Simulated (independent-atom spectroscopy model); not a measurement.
## SrN₂: photoelectron survey

Material: SrN₂, density 4.207 g/cm³ (from a cell in the Crystallography Open Database). Simulated without chemical shifts from Dirac-Slater cross sections, dipole angular factors and TPP-2M paths; analyser transmission is flat. The TPP-2M gap parameter is set to 0, which shortens the paths if the solid is an insulator. At this photon energy non-dipole terms are ignored and TPP-2M is extrapolated. Listed are full shells bound by more than 14 eV, with kinetic energy above 150 eV and area above 1 % of the strongest (a doublet is listed only if both partners pass the cuts on binding and kinetic energy, and then whole if its stronger partner passes 1 %); Auger lines and the 2s levels of N, O and F are left out, and shallow levels are bands in real solids.

Conditions: photon energy 2984.3 eV, 45° between source and analyser.

| binding energy (eV) | assignment | relative intensity |
| --- | --- | --- |
| 20.1 | Sr 4p3/2 | 3.1 |
| 21.6 | Sr 4p1/2 | 1.7 |
| 38.9 | Sr 4s | 2.2 |
| 134.2 | Sr 3d5/2 | 9.2 |
| 136.0 | Sr 3d3/2 | 6.3 |
| 270.0 | Sr 3p3/2 | 25.4 |
| 280.3 | Sr 3p1/2 | 13.6 |
| 358.7 | Sr 3s | 13.7 |
| 401.6 | N 1s | 12.3 |
| 1940.0 | Sr 2p3/2 | 100.0 |
| 2007.0 | Sr 2p1/2 | 50.9 |
| 2216.0 | Sr 2s | 27.3 |
